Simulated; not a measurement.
**Y on a Mg site in MgO, calculated**

Computed with a plane-wave PAW code (scalar-relativistic, PAW set soft_2): PBE, collinear spin where a state has unpaired electrons to hold, 420 eV cutoff, k-mesh 2×2×2 shifted by half a step.

The relaxed host crystal (Kohn–Sham gap 4.46 eV over the whole zone):

```
CELL_PARAMETERS angstrom
0.00000 2.12679 2.12679
2.12679 0.00000 2.12679
2.12679 2.12679 0.00000
ATOMIC_POSITIONS crystal
Mg 0.00000 0.00000 0.00000
O 0.50000 0.50000 0.50000
```

Supercell of 32 atoms, rows of the matrix [[-1,3,-1],[3,-1,-1],[-1,-1,-1]] times the cell vectors; Y on a Mg site at (0.000, 0.000, 0.000) in fractions of the cell above. Atoms are relaxed at the host's cell; charged cells sit in a uniform background.

How does the lattice relax around the defect, and where do the electrons go?

Distances from the Y atom (Å), by shell of the perfect crystal:

```
shell  perfect crystal  charge +1  charge 0
  6 O             2.13       2.20      2.20
```

```tsv
charge	moment of the cell (μB)	moment on Y (μB)	gap of the cell on the mesh (eV)	carriers
+1	0.00	0.00	6.04	none in the bands
0	0.50	0.00	0.00	in a band of the host or near its edge
```

On this mesh the host's own supercell has a gap of 5.90 eV.

At charge 0 a carrier lies in a band of the host or at its edge (levels aligned by the semicore states), so it isn't shown to be bound to the defect (semilocal functionals spread carriers too far and can miss a bound one), and no level is taken from that state.

No formation energy is given, since the neutral cell holds a carrier in a band.

Caveats: semilocal functionals make gaps too small, which shifts levels too; small supercell, so energies and levels can be off by tenths of an eV; the atoms kept the symmetry of the start, so a distorted state could lie lower.

Timing: 6 of the runs behind this took 0.51 to 14 s of wall time each (median 2.6 s), on 8 threads of Arm Neoverse V2. For example: PBE cell relaxation (2 atoms), 1.5 s; PBE single point (32 atoms), 1.6 s; PBE phonon run, 3.7 s; PBE relaxation (2 runs, 32 atoms), 3.7 to 14 s each. Launch command: `dft run input.yaml --threads 8 --pin off --max-ram 16384MiB --backend cpu --events-out ev --progress --plain --runs-dir out`. Each time covers all that its run computed. The machines were shared with other jobs. The program was a development build.
